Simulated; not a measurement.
BaAlSiH:

```
CELL_PARAMETERS angstrom
4.33423 0.00000 0.00000
-2.16711 3.75355 0.00000
0.00000 0.00000 5.26255
ATOMIC_POSITIONS crystal
Ba 0.00000 0.00000 0.00044
Si 0.33333 0.66667 0.54231
Al 0.66667 0.33333 0.46525
H 0.66667 0.33333 0.13491
```

The cell comes from a database or a generator and needn't be the stable form of this composition.

* Program: an electronic-structure code
* Task: relaxation of cell and atoms
* Functional: BLYP
* Potentials or basis: built-in PAW
* Cutoff: 420 eV (not typed: the program's choice for these potentials)
* k mesh: 7 × 7 × 5
* Occupations: fermi-dirac, width 0.05 eV
* Spin: no spin polarisation

At the start: volume 21.40 Å³/atom.

Task: How do energy, volume and symmetry change on relaxing?

Result: It ends after 6 steps and the volume is 22.44 Å³/atom (+4.8 %); space group P3m1 (No. 156, to 0.05 Å).

The path:
```csv
step,energy change (eV),largest force (eV/Å),volume (Å³)
1,0.0000,0.1364,85.62
2,-0.0041,0.2553,91.80
3,-0.0292,0.0523,89.83
4,-0.0294,0.0564,89.63
5,-0.0299,0.0078,89.75
6,-0.0316,0.0080,89.75
```

Final structure:
```yaml
crystal:
  lattice:
    - [4.36600, 0.00000, 0.00000]
    - [-2.18300, 3.78107, 0.00000]
    - [0.00000, 0.00000, 5.43642]
  atoms:
    - { symbol: Ba, position: [0.00000, 0.00000, 0.99663] }
    - { symbol: Si, position: [0.33333, 0.66667, 0.54692] }
    - { symbol: Al, position: [0.66667, 0.33333, 0.45933] }
    - { symbol: H, position: [0.66667, 0.33333, 0.14002] }
```

Caveat: the plane-wave basis is chosen anew once the cell has moved, so the energies of steps on either side of that aren't comparable; the PAW data sets come from PBE, with cores solved anew for the run's functional, which leaves a small shift of forces and pressure.

Run time: the BLYP cell relaxation behind this (4 atoms in its input) took 20 s on 2 threads of Intel Xeon Platinum 8259CL (Skylake/Cascade Lake), with a peak memory of 0.48 GiB. The command was `dft run input.yaml --threads 2 --pin off --max-ram 5632MiB --backend cpu --events-out ev --progress --plain --runs-dir out`. The host was shared, so the time is rough. The program was a development build.
